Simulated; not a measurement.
Wanted: the native input for a run.

```
Task                                : band structure
Functional                          : PBEsol
Potentials or basis                 : built-in PAW
Cutoff                              : 420 eV (not typed: the program's choice for these potentials)
k mesh                              : 7 × 7 × 6
Occupations                         : fermi-dirac, width 0.05 eV
Spin                                : spin-orbit coupling, no magnetisation
Path                                : [["X", "G", "Y"], ["L", "G", "Z"], ["N", "G", "M"], ["R", "G"]]
Points for each segment of the path : 10
```

The system is Ga2O3.

```
Ga O
1.0
     2.58793    1.46547    4.36517
    -2.35919    1.54186    4.21337
     0.18053   -3.38036    4.40910
Ga O
4 6
Cartesian
  0.0309 -0.1426 4.5307
  0.0656 -0.0339 1.8673
  0.2201 -0.1871 8.3629
  0.3181 -0.3293 11.0919
  -0.7770 1.4584 7.5681
  -0.4914 -1.9835 7.6013
  1.9957 -0.0728 7.6518
  1.2031 -1.8266 5.4588
  0.9167 1.4940 5.4508
  -1.4356 -0.2417 5.3545
```

The input as run:

input.yaml

```yaml
crystal:
  lattice:
    - [2.58793443, 1.46547069, 4.365175]
    - [-2.35918559, 1.54185987, 4.21336773]
    - [0.1805294, -3.3803639, 4.40909768]
  atoms:
    - { symbol: Ga, position: [0.32497161, 0.37031145, 0.35198282] }
    - { symbol: Ga, position: [0.14725398, 0.14440322, 0.1397379] }
    - { symbol: Ga, position: [0.64084405, 0.65813649, 0.6333663] }
    - { symbol: Ga, position: [0.84656126, 0.8593385, 0.85637709] }
    - { symbol: O, position: [0.55723111, 0.95958374, 0.24781688] }
    - { symbol: O, position: [0.24925324, 0.55421211, 0.94762607] }
    - { symbol: O, position: [0.95847097, 0.24754537, 0.54997002] }
    - { symbol: O, position: [0.44956687, 0.04089686, 0.75390591] }
    - { symbol: O, position: [0.74628567, 0.43622555, 0.08054474] }
    - { symbol: O, position: [0.07956124, 0.72934671, 0.43867228] }
hamiltonian:
  xc: pbesol
  pseudopotentials: { kind: paw_fr }
magnetization:
  noncollinear: true
  spin_orbit: true
kpoints:
  mp_grid: { grid: [7, 7, 6] }
  band_path:
    path:
      - [[0.5, 0.5, 0.5], [0.0, 0.0, 0.0], [0.0, 0.0, -0.5]]
      - [[0.5, 0.5, 0.0], [0.0, 0.0, 0.0], [-0.5, 0.0, 0.0]]
      - [[0.0, 0.5, 0.5], [0.0, 0.0, 0.0], [-0.5, 0.0, -0.5]]
      - [[0.0, 0.5, 0.0], [0.0, 0.0, 0.0]]
    npoints: 10
scf:
  occupations: { method: fermi_dirac, width: 0.05 }
  n_extra_bands: 25
output:
  forces: true
  stress: true
  eigenvalues: true
  fatbands: false
  write_density: true
  write_potential: true
  elf: true
  volumetric_format: npy
```

Potentials or basis: built-in PAW.

Launch:

```sh
$ dft run input.yaml --threads 4 --pin off --max-ram 11264MiB --backend cpu --events-out ev --progress --plain --runs-dir out
```

Results of the run:

```json
{
  "Pressure": "-7.4 GPa",
  "Largest force": "4.793 eV/Å",
  "Band gap on the k mesh": "1.38 eV, indirect (least direct gap 1.44 eV)",
  "Band gap along the path": "1.41 eV, indirect (least direct gap 1.44 eV)"
}
```

Caveat: the pressure holds a Pulay correction of +0.8 GPa for the finite cutoff; the PAW data sets come from PBE, with cores solved anew for the run's functional, which leaves a small shift of forces and pressure; forces of over 1 eV/Å show positions far from the minimum, so gaps and moduli don't describe the material at rest.

Wall time 2.5 min on 4 threads of Intel(R) Xeon(R) Platinum 8375C CPU @ 2.90GHz (Ice Lake) (shared host), peak memory 3.1 GiB.
